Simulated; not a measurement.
# CuO (P1): a series of runs

Aim: see how the results for CuO move with the level of theory and the settings. Levels: r2SCAN, r2SCAN+U. Tasks: band structure.

Program: an electronic-structure code. These are calculated values, not measurements. Logs are shortened: lines on timing, memory, paths and dates and some standing lists are left out, and cuts for length are marked.

## 1. The cell of the first run

The typed cell holds 4 atoms: a = 2.988 Å, b = 2.816 Å, c = 5.493 Å, α = 74.89°, β = 74.25°, γ = 66.24°.

The cell comes from a database or a generator and needn't be the stable form of this composition.

## 2. Band structure, r2SCAN

Contents of input.yaml:

```yaml
crystal:
  lattice:
    - [0.18960382, -2.17228837, -2.0431441]
    - [-2.01972352, 0.10629521, -1.95983549]
    - [2.38320037, 2.28583939, -4.38944304]
  atoms:
    - { symbol: Cu, position: [0.45623224, 0.53068563, 0.48541174] }
    - { symbol: Cu, position: [0.97428428, 0.98586739, 0.0243612] }
    - { symbol: O, position: [0.80166267, 0.74472112, 0.73928024] }
    - { symbol: O, position: [0.26782081, 0.23872587, 0.25094681] }
hamiltonian:
  xc: r2scan
  pseudopotentials: { kind: paw }
kpoints:
  mp_grid: { grid: [10, 10, 5] }
  band_path:
    path:
      - [[0.0, 0.0, -0.5], [0.0, 0.0, 0.0], [-0.5, 0.0, 0.0]]
      - [[-0.5, 0.0, -0.5], [0.0, 0.0, 0.0], [0.5, 0.5, 0.5]]
      - [[0.5, 0.5, 0.0], [0.0, 0.0, 0.0], [0.0, 0.5, 0.5]]
      - [[0.0, 0.5, 0.0], [0.0, 0.0, 0.0]]
    npoints: 14
scf:
  occupations: { method: fermi_dirac, width: 0.05 }
  n_extra_bands: 10
output:
  forces: true
  stress: true
  eigenvalues: true
  fatbands: true
```

Potentials or basis: built-in PAW.

The run is started by

```
$ dft run input.yaml --threads 2 --pin off --max-ram 5632MiB --backend cpu --events-out ev --progress --plain --runs-dir out
```

Log:

```text
Warning: RAYON_NUM_THREADS=2 ignored (pool sized by the plan → 2); use --threads N
scf.n_extra_bands = 10 over 25 filled bands (N_el = 50.0): the run solves 35 bands
Engine: dft, aarch64-unknown-linux-gnu
Pseudopotentials: kind: paw
Pseudopotential: Cu, paw, valence charge 19, recommended cutoff 500 eV (meta_gga), Cu.paw
Pseudopotential: O, paw, valence charge 6, recommended cutoff 500 eV (meta_gga), O.paw
Functional definition: r2SCAN
  parameter k0 = 0.174
  parameter k1 = 0.065
  parameter a1 = 4.9479
  exchange = r2scan_x(k0 = k0, k1 = k1, a1 = a1)
  correlation = r2scan_c
Crystal: 4 atoms, lattice volume = 40.116 Å³
Basis set: ecut = 500 eV, 1011 PW (Γ), exchange–correlation on 96×96×180 points (64 copies of the dense FFT grid, shifted against one another)
Bands: 35, of which v1, the nominal top of the filled ones, is band 25 counted from 1 (24 counted from 0)
Symmetry: 1 space group operations
Space group: P1 (ITA 1), of the structure as read, at distance tolerance 3.4e-5 Å
k-points: 252 of 500 (time reversal used)
Non-local potential: Cu, projectors of the file, l = 0: 3, l = 1: 2, l = 2: 3, l = 3: 1
Non-local potential: O, projectors of the file, l = 0: 2, l = 1: 2, l = 2: 1
PAW form: soft (Blöchl's): semilocal exchange-correlation on the pseudo side does not see the compensation charge
PAW frozen core: Cu, regenerated for the run's functional (the file was generated under x = pbe(κ = 0.804, μ = 0.2195149727645171), c = pbe(β = 0.06672455060314922))
PAW frozen core: O, regenerated for the run's functional (the file was generated under x = pbe(κ = 0.804, μ = 0.2195149727645171), c = pbe(β = 0.06672455060314922))
PAW one-centre angular grid: Cu, 590 points (default); XC on 160 Gauss nodes
PAW one-centre angular grid: O, 302 points (default); XC on 160 Gauss nodes
Initial density: superposition of atomic densities (neutral atoms: chi_scale 0, normalization atom), corrected by the library's trained network
Initial wavefunctions: pseudopotential atomic-orbital guess
Functional: x = r2scan, c = r2scan; τ floored in thin density (d = 2e-4 eV/Å³)
SCF iter   1: F=—  HF=-14396.110907 eV  |F-HF|=—  |Δ(HF+E_count)|=         —  Δρ=2.44e-2  dr2=1.21e-1  dr2_τ=6.27e-2  ethr=1.77e-3  ⟨swp⟩=5.4  Hψ=32944  notcnv=0  defer=69
preconditioner: auto → Kerker (q_TF=auto, 2.830 Å⁻¹)  [metal: Δε(μ)=0.013 eV  Ē_g=16.128 eV  σ=0.050 eV  W_gap=0.06  n_scr=18 (ndim 8)  ℏωp=34.2 eV  f_vac=0.002  D(μ)=3.50/eV (n_scr^D=40)]
SCF iter   2: F=—  HF=-14396.119353 eV  |F-HF|=—  |Δ(HF+E_count)|=   8.45e-3  Δρ=9.21e-3  dr2=3.44e-2  dr2_τ=2.27e-3  ethr=2.43e-4  ⟨swp⟩=2.8  Hψ=18302  notcnv=0  defer=475
SCF iter   3: F=—  HF=-14396.112946 eV  |F-HF|=—  |Δ(HF+E_count)|=   6.41e-3  Δρ=9.48e-3  dr2=1.95e-2  dr2_τ=1.40e-3  ethr=6.88e-5  ⟨swp⟩=2.2  Hψ=14014  notcnv=0  defer=475
SCF iter   4: F=—  HF=-14396.111587 eV  |F-HF|=—  |Δ(HF+E_count)|=   1.36e-3  Δρ=6.66e-3  dr2=1.40e-2  dr2_τ=4.46e-4  ethr=3.91e-5  ⟨swp⟩=1.5  Hψ=8639  notcnv=0  defer=475
SCF iter   5: F=—  HF=-14396.110443 eV  |F-HF|=—  |Δ(HF+E_count)|=   1.14e-3  Δρ=5.18e-3  dr2=9.13e-3  dr2_τ=7.10e-5  ethr=2.80e-5  ⟨swp⟩=2.3  Hψ=11928  notcnv=0  defer=475
SCF iter   6: F=—  HF=-14396.109911 eV  |F-HF|=—  |Δ(HF+E_count)|=   5.32e-4  Δρ=1.62e-3  dr2=8.93e-4  dr2_τ=3.05e-5  ethr=1.83e-5  ⟨swp⟩=1.0  Hψ=8756  notcnv=0  defer=475
SCF iter   7: F=—  HF=-14396.110008 eV  |F-HF|=—  |Δ(HF+E_count)|=   9.66e-5  Δρ=8.06e-4  dr2=2.50e-4  dr2_τ=1.04e-5  ethr=1.79e-6  ⟨swp⟩=1.0  Hψ=8502  notcnv=0  defer=475
SCF iter   8: F=—  HF=-14396.110021 eV  |F-HF|=—  |Δ(HF+E_count)|=   1.29e-5  Δρ=1.35e-4  dr2=1.11e-5  dr2_τ=2.60e-7  ethr=5.00e-7  ⟨swp⟩=1.9  Hψ=11764  notcnv=0  defer=475
SCF iter   9: F=—  HF=-14396.110014 eV  |F-HF|=—  |Δ(HF+E_count)|=   6.61e-6  Δρ=7.78e-5  dr2=3.10e-6  dr2_τ=5.98e-8  ethr=2.21e-8  ⟨swp⟩=2.0  Hψ=11870  notcnv=0  defer=475
SCF iter  10: F=—  HF=-14396.110014 eV  |F-HF|=—  |Δ(HF+E_count)|=   3.56e-8  Δρ=2.76e-5  dr2=4.89e-7  dr2_τ=2.39e-8  ethr=6.20e-9  ⟨swp⟩=1.0  Hψ=8379  notcnv=0  defer=475
SCF iter  11: F=—  HF=-14396.110014 eV  |F-HF|=—  |Δ(HF+E_count)|=   1.05e-8  Δρ=3.53e-5  dr2=5.48e-7  dr2_τ=7.64e-9  ethr=9.78e-10  ⟨swp⟩=2.7  Hψ=13090  notcnv=0  defer=475
SCF iter  12: F=-14396.110014 eV  HF=-14396.110014 eV  |F-HF|=8.99e-9  |Δ(HF+E_count)|=   4.08e-8  Δρ=4.80e-6  dr2=1.13e-8  dr2_τ=3.48e-10  ethr=2.00e-10  ⟨swp⟩=7.1  Hψ=37358  notcnv=0
SCF 1 converged in 12 iterations: F = -14396.110014 eV  dr2 = 1.13e-8
NSCF: frozen V_eff on 102 k-points
SCF converged after 12 iterations
Free energy (F): -14396.110014 eV
Harris-Foulkes:  -14396.110014 eV  (|F-HF|=8.99e-9)
Internal energy: -14396.080945 eV  (E = F + TS)
E sigma→0 (E₀):  -14396.095480 eV
Entropy (-TS):   -0.029069 eV (-7.267 meV/atom)
Fermi energy:    11.745225 eV
--- Per-component energies (eV) ---
  E_band       = -901.624299
  E_kinetic    = 940.001824
  E_local      = -9525.838773  (includes V_loc(G=0)·N_el)
  E_nonlocal   = 897.651577
  E_hartree    = 4136.883483
  E_xc         = -309.328299
  E_vxc        = -451.759304  (∫ρ·V_xc dr)
  E_paw        = -3681.204495  (= ΣΔE_a)
  E_vpaw       = -1065.408691  (= ΣTr[D̂ρ^β])
  E_aug_tail   = 0.002227  (compensation charges beyond the density's cutoff)
  E_vtau       = 29.962324  (kinetic-family band-sum trace: ∫τ·v_τ [+ j·A + Jᵃ·Aᵃ] dr)
  E_ewald      = -6853.582391
  E_core_change = -0.666098  (= ΣΔE_core)
  E_smearing   = -0.029069  (= −TS)
  E_closure    = -0.000000  (closes the sum)
  Σ components = -14396.110014   (vs F -14396.110014, Δ=0.00e0)
--- Forces (eV/Å), atoms counted from 1 ---
  atom   1  Cu     1.09229156     0.06013445    -1.24100777
  atom   2  Cu    -0.78024589    -1.07181908     0.59226077
  atom   3  O      0.08281042     0.55533722     0.01069152
  atom   4  O     -0.39484927     0.45634791     0.63804873
  max |Σ_I F_I| component: 6.82e-6 eV/Å
--- Stress (GPa, compression-positive) ---
      -11.310731       1.483621       9.109694
        1.483621      -9.597483       2.333512
        9.109694       2.333513     -11.499921
  P = ⅓ Tr σ = -10.8027 GPa (-108.027 kbar)
--- Band table (eV; the first three rows and the last of 252) ---
  k-point 0: bands = ["-104.2463", "-104.1071", "-60.0949", "-60.0815", "-60.0536", "-60.0450", "-59.9446", "-59.8354", "-8.7275", "-7.2198", "4.3821", "6.8250", "7.2645", "8.4433", "8.5897", "9.0627", "9.1834", "9.5565", "9.6920", "9.8097", "9.9654", "10.1540", "10.5357", "10.7155", "12.0829", "12.3688", "13.3078", "18.4282", "20.7618", "26.1573", "28.6857", "28.9106", "29.7084", "30.6432", "32.4856"]
  k-point 1: bands = ["-104.2463", "-104.1071", "-60.0949", "-60.0815", "-60.0536", "-60.0450", "-59.9446", "-59.8354", "-8.6849", "-7.2834", "4.6583", "6.8720", "7.3098", "7.8722", "8.6333", "8.9629", "9.1812", "9.4940", "9.6244", "9.7159", "9.8116", "10.1251", "10.8044", "10.9668", "12.0069", "12.2508", "13.9667", "17.9089", "21.3229", "26.3815", "27.0072", "28.9810", "29.6939", "31.5234", "32.3963"]
  k-point 2: bands = ["-104.2463", "-104.1071", "-60.0948", "-60.0815", "-60.0535", "-60.0451", "-59.9446", "-59.8355", "-8.6072", "-7.3946", "5.3574", "6.6480", "7.2066", "7.4891", "8.2914", "8.7672", "9.2402", "9.4931", "9.5594", "9.6627", "9.7499", "9.9761", "11.3071", "11.4264", "11.7634", "11.9305", "15.2854", "16.7862", "22.5983", "24.7460", "27.0669", "28.9194", "29.7456", "31.2596", "32.1631"]
  k-point 251: bands = ["-104.2449", "-104.1057", "-60.1029", "-60.0885", "-60.0590", "-60.0557", "-59.9514", "-59.8384", "-7.7083", "-6.5455", "4.8715", "6.1296", "6.3554", "6.5816", "7.3668", "7.8449", "9.1834", "9.6786", "9.9165", "10.0120", "10.2128", "10.3759", "10.7638", "11.1601", "11.4737", "11.7910", "18.5407", "19.2442", "21.1961", "21.7084", "24.0334", "24.3448", "25.6428", "26.7333", "29.9625"]
```

It took 56 s on 2 threads of Arm Neoverse V1, shared host; peak memory 0.64 GiB.

Results:

| Item | Value |
| --- | --- |
| Free energy | -14396.1100 eV |
| Pressure | -10.8 GPa |
| Largest force | 1.654 eV/Å |
| Band gap on the k mesh | none (metal or under the smearing width) |

Forces in eV/Å, atoms in the order of the input:
```
Cu   1.092  0.060 -1.241
Cu  -0.780 -1.072  0.592
O    0.083  0.555  0.011
O   -0.395  0.456  0.638
```

Levels at the corners of the path, in eV from the Fermi level:
```csv
point,band 21,band 22,band 23,band 24,band 25,band 26,band 27,band 28
X,-2.01,-1.80,-0.26,-0.15,-0.12,0.04,4.04,4.57
Γ,-1.78,-1.59,-1.21,-1.03,0.34,0.62,1.56,6.68
Y,-1.63,-1.52,-0.95,-0.62,-0.30,-0.17,7.17,7.57
L,-1.74,-1.70,-1.52,-1.48,0.43,0.74,5.66,6.53
Γ,-1.78,-1.59,-1.21,-1.03,0.34,0.62,1.56,6.68
Z,-1.50,-1.39,-0.71,-0.62,-0.31,-0.16,6.97,7.69
N,-1.75,-1.57,-1.44,-1.27,0.48,0.82,5.67,6.22
Γ,-1.78,-1.59,-1.21,-1.03,0.34,0.62,1.56,6.68
M,-1.77,-1.55,-1.47,-1.35,0.30,0.76,5.96,6.34
R,-1.54,-1.41,-0.90,-0.67,-0.23,-0.18,7.47,7.70
Γ,-1.78,-1.59,-1.21,-1.03,0.34,0.62,1.56,6.68
```

Caveat: the run has no spin polarisation; semilocal functionals often make such compounds metallic where correlation or magnetic order opens a gap, which also shifts bond lengths; the PAW data sets come from PBE, with cores solved anew for the run's functional, which leaves a small shift of forces and pressure; forces of over 1 eV/Å show positions far from the minimum, so gaps and moduli don't describe the material at rest.

## 3. Band structure, r2SCAN+U

Edit input.yaml of step 2 so:

```diff
@@ -13,2 +13,3 @@
   pseudopotentials: { kind: paw }
+  hubbard: { sites: [{ species: Cu, l: d, u_eff: 1.0 }] }
 kpoints:
@@ -29,2 +30,6 @@
   eigenvalues: true
-  fatbands: true
+  fatbands: false
+  write_density: true
+  write_potential: true
+  elf: true
+  volumetric_format: npy
```

Potentials or basis: built-in PAW.

The run is started by

```
$ dft run input.yaml --threads 2 --pin off --max-ram 5632MiB --backend cpu --events-out ev --progress --plain --runs-dir out
```

Run time: 69 s. Hardware: 2 threads of Arm Neoverse V1, shared host; peak memory 0.8 GiB.

Results (log left out):

```yaml
Free_energy: -14395.6284 eV
Pressure: -10.4 GPa
Largest_force: 1.647 eV/Å
Band_gap_on_the_k_mesh: none (metal or under the smearing width)
```

Forces in eV/Å, atoms in the order of the input:
```
Cu   1.088  0.018 -1.236
Cu  -0.765 -1.082  0.569
O    0.080  0.565  0.003
O   -0.403  0.498  0.664
```

Stress tensor (GPa, compression positive):
```
-10.99   1.46   8.92
  1.46  -9.05   2.24
  8.92   2.24 -11.23
```

Levels at the corners of the path, in eV from the Fermi level:
```
point  band 21  band 22  band 23  band 24  band 25  band 26  band 27  band 28
    X    -2.20    -1.95    -0.28    -0.14    -0.11     0.06     4.19     4.71
    Γ    -1.85    -1.72    -1.20    -1.03     0.34     0.64     1.72     6.84
    Y    -1.81    -1.69    -1.01    -0.65    -0.29    -0.16     7.33     7.72
    L    -1.93    -1.79    -1.65    -1.61     0.43     0.76     5.84     6.69
    Γ    -1.85    -1.72    -1.20    -1.03     0.34     0.64     1.72     6.84
    Z    -1.66    -1.55    -0.74    -0.66    -0.32    -0.17     7.14     7.86
    N    -1.96    -1.67    -1.51    -1.40     0.47     0.84     5.85     6.40
    Γ    -1.85    -1.72    -1.20    -1.03     0.34     0.64     1.72     6.84
    M    -1.98    -1.66    -1.53    -1.49     0.30     0.78     6.14     6.51
    R    -1.72    -1.59    -0.95    -0.70    -0.24    -0.18     7.63     7.86
    Γ    -1.85    -1.72    -1.20    -1.03     0.34     0.64     1.72     6.84
```

Eigenvalues of the final occupation matrices:
```csv
site,spin,trace,eigenvalues
site 1,1,4.72,0.86 0.87 0.99 0.99 1.00
site 2,1,4.74,0.84 0.91 0.99 1.00 1.00
```

Caveat: the run has no spin polarisation; U without spin polarisation on a metal has little footing; the PAW data sets come from PBE, with cores solved anew for the run's functional, which leaves a small shift of forces and pressure; forces of over 1 eV/Å show positions far from the minimum, so gaps and moduli don't describe the material at rest.
